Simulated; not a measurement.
These are results of DFT PBE, scalar-relativistic, plane waves, PAW, and for the lanthanide a 4f-in-core norm-conserving potential, in the program, not measurements. All cells share a 690 eV cutoff and Γ-centred k meshes spaced at most about 0.3 Å⁻¹ (about 0.25 or finer for metals, 2π included). No spin polarisation.

All energies are static (0 K, no zero-point motion).

Two forms of TmB4 were relaxed alike.

1.

Space group P4/mbm (No. 127). a = 7.045 Å, b = 7.045 Å, c = 3.986 Å, α = 90.00°, β = 90.00°, γ = 90.00°
```json
{"atom": "Tm", "site": "4g", "symmetry": "m.2m", "x": "0.6812", "y": "0.1812", "z": "0.0000"}
{"atom": "B", "site": "4h", "symmetry": "m.2m", "x": "0.4133", "y": "0.0867", "z": "0.5000"}
{"atom": "B", "site": "4e", "symmetry": "4..", "x": "0.5000", "y": "0.5000", "z": "0.7976"}
{"atom": "B", "site": "8j", "symmetry": "m..", "x": "0.8232", "y": "0.9615", "z": "0.5000"}
```

2.

Space group Pmmm (No. 47). a = 3.442 Å, b = 3.701 Å, c = 4.330 Å, α = 90.00°, β = 90.00°, γ = 90.00°
```csv
atom,site,symmetry,x,y,z
Tm,1c,mmm,0.0000,0.0000,0.5000
B,2t,mm2,0.5000,0.5000,0.6823
B,2o,m2m,0.5000,0.7581,0.0000
```

Question: Which would you expect to be lower, and how large is the difference?

Answer: Cell 1 is lower, by 0.31 eV/atom. Cell 1 has space group P4/mbm (No. 127), 9.9 Å³/atom and no gap on its mesh; cell 2 has space group Pmmm (No. 47), 11.0 Å³/atom and no gap. Counting B atoms around Tm (those within 1.25 times the shortest such distance or 1.15 times the sum of covalent radii, 1.27 where that leaves under three; a plus sign parts nearer from farther groups), cell 1 has Tm 18 and cell 2 has Tm 8+8. Cell 1 holds B–B bonds in all directions (shortest 1.61 Å); cell 2 holds B–B nets (shortest 1.58 Å). The denser one is the lower, and pressure would at first widen the difference. In cell 1, Tm has 16 B at 2.71–2.82 Å and 2 B at 3.05 Å; around B on a site of symmetry m2m lie 3 B at 1.70–1.73 Å, 4 Tm at 2.82 Å, 2 B at 3.02 Å and 2 Tm at 3.05 Å; B on a site of symmetry 4 is surrounded by 1 B at 1.61 Å, 4 B at 1.74 Å, 1 B at 2.37 Å and 4 Tm at 2.71 Å; 1 more site not described. In cell 2, Tm has 8 B at 2.65 Å and 8 B at 2.91 Å; around B on a site of symmetry mm2 lie 1 B at 1.58 Å, 2 B at 1.67 Å and 4 Tm at 2.65 Å; B on a site of symmetry m2m is surrounded by 2 B at 1.67 Å, 1 B at 1.79 Å, 1 B at 1.91 Å and 4 Tm at 2.91 Å. Origin: cell 1, reached from a Materials Project cell; cell 2, invented.

Cells relaxed within their symmetry can be saddle points.

The lanthanide is trivalent by construction, without f bands, f moments or other valences.
